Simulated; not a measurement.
## LDA, PBE, PBEsol and r²SCAN on ScS

```
CELL_PARAMETERS angstrom
0.00000 2.58300 2.58300
2.58300 0.00000 2.58300
2.58300 2.58300 0.00000
ATOMIC_POSITIONS crystal
Sc 0.50000 0.50000 0.50000
S 0.00000 0.00000 0.00000
```

Atoms are numbered in the order listed.

The cell is COD entry 1539525, as deposited and not checked against the literature; nothing was relaxed.

Spin polarisation is left out, and whether a magnetic state lies lower isn't shown here.

One fixed cell is solved with several functionals by full-potential LAPW, scalar-relativistically. A positive pressure means that the functional wants a larger cell.

Numerical set-up: a Γ-centred 10×10×10 k mesh, Fermi–Dirac smearing of 0.02 eV, basis error target 0.25 meV/atom, no spin polarisation.

(1) Order the settings by the pressure that they give at this fixed cell, lowest first.
A. PBE
B. LDA
C. PBEsol
D. r²SCAN

Answers

(1) B (-4.33 GPa), C (-1.23 GPa), D (2.73 GPa), A (3.12 GPa).

Timing: 4 timed runs behind this (inputs of 2 atoms) took 12 to 19 s of wall time each, on one thread (processor not recorded). The program was a development build.
